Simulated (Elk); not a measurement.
**ZnS: equation of state with PBEsol**

**The experiment to reproduce.**

From “Electronic, vibrational, and thermodynamic properties of ZnS (zincblende and rocksalt structure)”, 2009, arxiv:0911.5022, for a bulk crystal of ZnS: bulk modulus 76.9 GPa.

ZnS:

```
Zn S
1.0
     0.00000    2.70200    2.70200
     2.70200    0.00000    2.70200
     2.70200    2.70200    0.00000
Zn S
1 1
Direct
  0.75000 0.75000 0.75000
  0.00000 0.00000 0.00000
```

| Item | Value |
| --- | --- |
| Program | Elk 11.2.3 (patched build) |
| Task | equation of state |
| Functional | PBEsol |
| Potentials or basis | APW+lo converged |
| rgkmax | 10 |
| k mesh | 9 × 9 × 9 |
| Occupations | fermi-dirac, width 0.05 eV |
| Spin | no spin polarisation |
| Local orbitals added to the species files | ["S d"] |
| Muffin-tin radii | S 1.98, Zn 2.16 bohr |
| gmaxvr | 20 |
| lmaxapw | 10 |
| lmaxo | 8 |
| nrmtscf | 1.5 |
| nxlo | 2 |
| lorbcnd | yes |
| nempty | 8 |
| epspot | 1e-06 |
| epsengy | 1e-05 |
| maxscl | 120 |
| tforce | yes |

```
Equilibrium volume                      : 19.22 Å³/atom
Bulk modulus                            : 79 GPa
Pressure derivative of the bulk modulus : 4.5
```

Energy against volume, from the lowest point:
```
volume (Å³/atom)  energy (meV/atom)
          18.543               6.01
          18.938               0.83
          19.332               0.00
          19.727               3.02
          20.121               9.48
          20.516              19.04
          20.910              31.37
```

All runs of the series together: 22 min on 2 threads of Arm Neoverse V2 (shared host).

Measured bulk modulus of ZnS: 76.9 GPa (quoted in “Electronic, vibrational, and thermodynamic properties of ZnS (zincblende and rocksalt structure)”, 2009, arxiv:0911.5022). This calculation gives 79 GPa (+2.6 %). The fit is for a static lattice scaled at fixed shape and fixed fractional positions.
